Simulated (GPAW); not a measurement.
The system is AlIr.

```
Ir Al
1.0
     2.99455    0.00000    0.00000
     0.00000    2.99455    0.00000
     0.00000    0.00000    2.99455
Ir Al
1 1
Direct
  0.50000 0.50000 0.50000
  0.00000 0.00000 0.00000
```

The cell comes from a database or a generator and needn't be the stable form of this composition.

| Quantity | Value |
| --- | --- |
| Program | GPAW 26.7.0 |
| Task | relaxation of cell and atoms |
| Functional | PBEsol |
| Dispersion | D3 |
| Potentials or basis | PAW data sets generated in the run's folder for this functional |
| Cutoff | 600 eV |
| Basis | pw |
| k mesh | 9 × 9 × 9 |
| Occupations | fermi-dirac, width 0.05 eV |
| Spin | no spin polarisation |

At the start: pressure -6.8 GPa; volume 13.43 Å³/atom.

Question: Where does the relaxation end?

Answer: Over 3 steps the energy falls by 8.0 meV/atom and the volume is 13.05 Å³/atom (-2.8 %); space group Pm-3m (No. 221, to 0.05 Å).

The path:
| step | energy change (eV) | largest force (eV/Å) | pressure (GPa) | volume (Å³) |
| --- | --- | --- | --- | --- |
| 1 | 0.0000 | 0.0000 | -6.76 | 26.85 |
| 2 | -0.0108 | 0.0000 | -3.93 | 26.53 |
| 3 | -0.0159 | 0.0000 | 0.16 | 26.10 |

Final structure:
```
Ir Al
1.0
     2.96619    0.00000    0.00000
     0.00000    2.96619    0.00000
     0.00000    0.00000    2.96619
Ir Al
1 1
Cartesian
  1.4831 1.4831 1.4831
  0.0000 0.0000 0.0000
```

Caveat: the real-space grid changes only in steps as the cell moves; pairwise dispersion overbinds metals, which lowers pressure and volume.

Cost: the PBEsol+D3 cell relaxation behind this (2 atoms in its input) took 29 s (wall time) on one thread of Arm Neoverse V2. The host was shared, so the time is rough.
